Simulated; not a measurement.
A surface is cut from this relaxed crystal of SnS$_{2}$:

```yaml
crystal:
  lattice:
    - [3.65131, 0.00000, 0.00000]
    - [-1.82566, 3.16213, 0.00000]
    - [0.00000, 0.00000, 6.05892]
  atoms:
    - { symbol: Sn, position: [0.00000, 0.00000, 0.00000] }
    - { symbol: S, position: [0.66667, 0.33333, 0.24324] }
    - { symbol: S, position: [0.33333, 0.66667, 0.75676] }
```

Miller indices refer to the conventional cell of P-3m1 (No. 164), a = 3.651 Å, b = 3.651 Å, c = 6.059 Å, α = 90.00°, β = 90.00°, γ = 120.00°. The bulk's gap is 1.41 eV.

The (100) slab of 12 planes, 11.6 Å thick with 15 Å of vacuum as cut; outer planes S (top) and S (bottom).

Method: DFT PBEsol, scalar-relativistic, plane waves, PAW. Cutoff 420 eV; k points 7×5×1 on the computed 12-atom cell (Γ-centred); Gaussian smearing, width 0.05 eV; no spin polarisation. A dipole correction removes the field between periodic images along c.

With the atoms at the bulk's places:

For the slab as cut, the surface energy (mean of both faces) is 0.72 J/m² and the gap of the slab on the mesh is 0.96 eV. The bulk valence band top under the vacuum level is 6.73 eV and the bulk conduction band bottom under the vacuum level is 5.32 eV.

Q: What changes when all atoms relax within this surface cell and its symmetry?

A: The energy falls by 0.297 J/m² a face, and the largest move is 0.48 Å.

```yaml
Surface_energy_mean_of_both_faces: 0.42 J/m²
Gap_of_the_slab_on_the_mesh: 1.46 eV
Bulk_valence_band_top_under_the_vacuum_level: 6.97 eV
Bulk_conduction_band_bottom_under_the_vacuum_level: 5.55 eV
```

```csv
plane (bottom to top),atoms,"spacing to next, bulk (Å)",relaxed (Å),change (%)
1,S,1.054,1.396,+32.4
2,Sn,1.054,0.971,-7.9
3,S,1.054,1.150,+9.1
4,S,1.054,0.988,-6.3
5,Sn,1.054,1.048,-0.6
6,S,1.054,1.077,+2.2
7,S,1.054,1.048,-0.6
8,Sn,1.054,0.988,-6.3
9,S,1.054,1.150,+9.1
10,S,1.054,0.970,-7.9
11,Sn,1.054,1.396,+32.4
12,S,,,
```

An odd mesh misses points on the zone edge, so a gap read on it can be too wide.

Wall times, where recorded: PBEsol cell relaxation (3 atoms), 3.9 s on 4 threads; PBEsol single point (2 runs, 3 to 12 atoms), 15 s to 1.8 min each on one thread; PBEsol relaxation (12 atoms), 9.5 min on one thread. They ran on various AMD EPYC and Intel Xeon processors. Launch command of the longest: `dft run input.yaml --threads 1 --pin off --max-ram 2560MiB --backend cpu --events-out ev --progress --plain --runs-dir out`. The times give a sense of scale, and aren't a controlled comparison. The hosts were shared, and the program was a development build.
